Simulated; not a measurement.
# HCl under strains and displacements

These are results of DFT PBE, scalar-relativistic, plane waves, PAW, not measurements.

Settings: cutoff 420 eV, Γ-centred mesh 12×12×12 on the computed 2-atom cell, Gaussian smearing of 0.10 eV; no spin polarisation.

Reference cell:

```
H Cl
1.0
     0.00000    2.73750    2.73750
     2.73750    0.00000    2.73750
     2.73750    2.73750    0.00000
H Cl
1 1
Cartesian
  0.0000 0.0000 0.0000
  2.7375 2.7375 2.7375
```

Each variant moves atoms of this cell by the vectors given, if any (Å), and then applies a symmetric strain (tensor components, Cartesian axes). The reference cell isn't relaxed at this level. Energies are per atom at zero smearing, counted from the lowest variant. Pressure is positive in compression.

1. strain (xx yy zz yz xz xy, %) 2.37 1.18 2.67 1.00 0.06 -0.84; moves: H1 (0.034, -0.124, 0.077); Cl2 (-0.034, 0.124, -0.077)
2. no strain; moves: H1 (0.000, 0.000, 0.045)
3. strain (xx yy zz yz xz xy, %) -1.73 -7.72 -1.73 0.00 0.00 0.00
4. strain (xx yy zz yz xz xy, %) 4.50 3.88 3.88 1.00 0.00 0.00; moves: H1 (-0.030, 0.000, 0.000); Cl2 (0.030, 0.000, 0.000)

Problem. Order the variants by energy, lowest first.

Solution. 3 (0.0 meV/atom), 1 (130.4 meV/atom), 2 (138.3 meV/atom), 4 (275.5 meV/atom).

Problem. Order them by pressure, highest first.

Solution. 4 (-8.06 GPa), 1 (-8.69 GPa), 2 (-8.86 GPa), 3 (-9.24 GPa).

Cost: 4 timed runs behind this (PBE single point; inputs of 2 atoms) took 3.1 to 29 s of wall time each, on one thread (processor not recorded). Launch command: `dft run input.yaml --threads 1 --pin off --max-ram 1331MiB --backend cpu --events-out ev --progress --plain --runs-dir out`. The program was a development build.
